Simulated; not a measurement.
# LaIrSi3 (LaSi3Ir-type): zero-pressure volume and bulk modulus with PBE + D3(BJ)-ATM

An exercise on one series of results from a longer session: the logs are not shown, and one member is left open.

Method: DFT PBE + D3(BJ)-ATM, scalar-relativistic, plane waves, PAW.

1 further run of the same task is left out (set aside as unsound or not needed).

### The system as given

The structure is tetragonal, space group I4mm (No. 107). Conventional cell: a = 4.273 Å, b = 4.273 Å, c = 9.853 Å, α = 90.00°, β = 90.00°, γ = 90.00°. Around La (site symmetry 4mm) lie 12 Si at 3.14 to 3.36 Å and 5 Ir at 3.38 to 3.40 Å. Si (site symmetry 2mm) has 2 Ir at 2.39 Å and 2 Si at 2.59 Å and 4 La at 3.16 to 3.36 Å as nearest neighbours. Around Si (site symmetry 4mm) lie 1 Ir at 2.38 Å and 4 Si at 2.59 Å and 4 La at 3.14 Å. Around Ir (site symmetry 4mm) lie 5 Si at 2.38 to 2.39 Å.

Structure file:

```
CELL_PARAMETERS angstrom
-2.13653 2.13653 4.92637
2.13653 -2.13653 4.92637
2.13653 2.13653 -4.92637
ATOMIC_POSITIONS crystal
La 0.99894 0.99894 0.00000
Si 0.76276 0.26276 0.50000
Si 0.26276 0.76276 0.50000
Si 0.41152 0.41152 0.00000
Ir 0.65351 0.65351 0.00000
```

At PBE, an earlier run found 2.12 GPa for this cell of 17.990 Å³/atom (8×8×8 mesh), no gap.

The first run:

input.yaml

```yaml
crystal:
  lattice:
    - [-2.1365299758, 2.1365299758, 4.9263703542]
    - [2.1365299758, -2.1365299758, 4.9263703542]
    - [2.1365299758, 2.1365299758, -4.9263703542]
  atoms:
    - { symbol: La, position: [-0.0010556108, -0.0010556108, 0.0] }
    - { symbol: Si, position: [0.7627625296, 0.2627625296, 0.5] }
    - { symbol: Si, position: [0.2627625296, 0.7627625296, 0.5] }
    - { symbol: Si, position: [0.4115155587, 0.4115155587, 0.0] }
    - { symbol: Ir, position: [0.6535149928, 0.6535149928, 0.0] }
basis:
  ecutwfc: 420
  ecutrho_ratio: 4
kpoints:
  mp_grid: { grid: [8, 8, 8] }
hamiltonian:
  xc: pbe
  dispersion: d3bjatm
scf:
  occupations: { method: gaussian, width: 0.05 }
output:
  forces: true
  stress: true
  eigenvalues: true
relax:
  f_tol: 0.02
  max_steps: 40
  cell: { stress_tol: 0.2, fix: [volume] }
```

The run is started by

```
$ dft run input.yaml --threads 8 --pin off --max-ram 12288MiB --backend cpu --events-out ev --progress --plain --runs-dir out
```

Steps of the session up to this table: At the given cell; Stepping to 17.795 Å³/atom; Stepping to 17.763 Å³/atom; Volume × 0.98 of the new zero; Volume × 1.02 of the new zero; Volume × 0.96 of the new zero; Volume × 1.04 of the new zero.

One table of the session follows, with a row left open; its other results are not shown here.

It belongs to the step «Energy and pressure against volume». 

| volume (Å³/atom) | energy (meV/atom) | pressure (GPa) |
| --- | --- | --- |
| 17.053 | 12.69 | 5.92 |
| 17.408 | ? | ? |
| 17.763 | 0.00 | 0.02 |
| 18.119 | 2.81 | -2.51 |
| 18.474 | 10.90 | -4.75 |

**Question.** Estimate the row for volume (Å³/atom) = 17.408.

Worked estimate for «energy (meV/atom)». A straight line through the neighbours (17.053, 12.69) and (17.763, 0.00) gives 12.69 + (0.00 − 12.69) × (17.408 − 17.053) / (17.763 − 17.053) = 6.34; a parabola fitted to 3 rows on both sides gives 3.30.

As computed: energy (meV/atom): 3.07; pressure (GPa): 2.80. In «energy (meV/atom)» the line misses by +3.27 and the parabola by +0.23.

Cost: 8 of the runs behind this (inputs of 5 atoms) took 5.3 to 13 s of wall time each (median 12 s), on 8 threads of Arm Neoverse V1. For example: PBE fixed-volume relaxation, 13 s. The hosts were shared, and the program was a development build.
